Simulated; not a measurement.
SCF questions for Li2MnSiO4

Li2MnSiO4 is taken as an experimental structure (space group Pmn2_1), 16 atoms in the cell. Source: COD entry 2236685, which need not be the ambient phase.

```
Li Mn Si O
1.0
     6.31330    0.00000    0.00000
     0.00000    5.36770    0.00000
     0.00000    0.00000    4.96850
Li Mn Si O
4 2 2 8
Direct
  0.75030 0.83120 0.99500
  0.74970 0.16880 0.49500
  0.24970 0.83120 0.99500
  0.25030 0.16880 0.49500
  0.50000 0.33172 0.99680
  0.00000 0.66828 0.49680
  0.00000 0.32090 0.98510
  0.50000 0.67910 0.48510
  0.50000 0.68680 0.15690
  0.00000 0.31320 0.65690
  0.50000 0.38670 0.58040
  0.00000 0.61330 0.08040
  0.78870 0.17990 0.09790
  0.71130 0.82010 0.59790
  0.21130 0.17990 0.09790
  0.28870 0.82010 0.59790
```

Numbers behind element symbols give the atom's place in this list.

Level of theory: DFT, r2SCAN, PAW, plane waves, scalar-relativistic in a development build ahead of 0.2.0.

- Plane-wave cutoff: 500 eV
- k-point mesh: 2×3×3 (Γ-centred)
- Occupations: Fermi–Dirac smearing, 0.02 eV
- Spin: collinear, starting moments Mn5 4.50, Mn6 4.50 μB

The total moment includes the space between the atomic spheres.

The starting density is a sum of atomic densities. β is the mixing step of the charge; the magnetisation has a step of its own, which the program sets unless it is named.

A semilocal functional without U tends to delocalise d and f electrons, and can give a metal where the real compound is an insulator. Gaps of semilocal functionals run low against measured ones. Only one magnetic start was run, with no search, so the state need not be the lowest.

Default run: converged in 14 iterations, ferromagnetic, site moments Mn5 4.05, Mn6 4.05 μB, total 10.00 μB per cell, a gap of 2.96 eV on the k-mesh. The search for lower states is off, and runs that name a mixer don't switch to direct minimisation.

Outcome with 1 band beyond the filled ones (limit 100 iterations)?

Input refused. inconsistent input (scf.n_extra_bands): n_bands = 50 cannot host the net starting moment |Σ_I m_I| = 9.0000 μB: with N_el = 98 the majority spin channel must hold (N_el + |M|)/2 = 53.5000 electrons at no more than one per band — at least 54 bands (50 bands cap the reachable moment at 2·n_bands − N_el = 2.0000 μB) [...]

What happens with direct minimisation (limit 150 iterations)?

Converged in 11 iterations: the same free energy.

Outcome with direct minimisation with cold smearing?

Converged in 13 iterations: free energy unchanged, zero-width estimate unchanged.

Rank these settings by the iterations they needed, fewest first.
A. linear mixing, β 0.3, no preconditioner
B. Broyden, β 0.3, history 8, no preconditioner
C. Broyden, β 0.4, magnetisation mixing 0.4
D. direct minimisation

D (11), C (13), B (14), A (29).

The run was started with:
```sh
dft run input.yaml --threads 2 --pin off --max-ram 5120MiB --backend cpu --events-out ev --progress --plain --runs-dir out
```

Machine: 2 threads of Arm Neoverse V1, with other jobs on the host.

Estimate the wall time and peak memory of the default run on this machine.

50 s, 0.83 GiB (14 iterations, 8 k-points after symmetry).
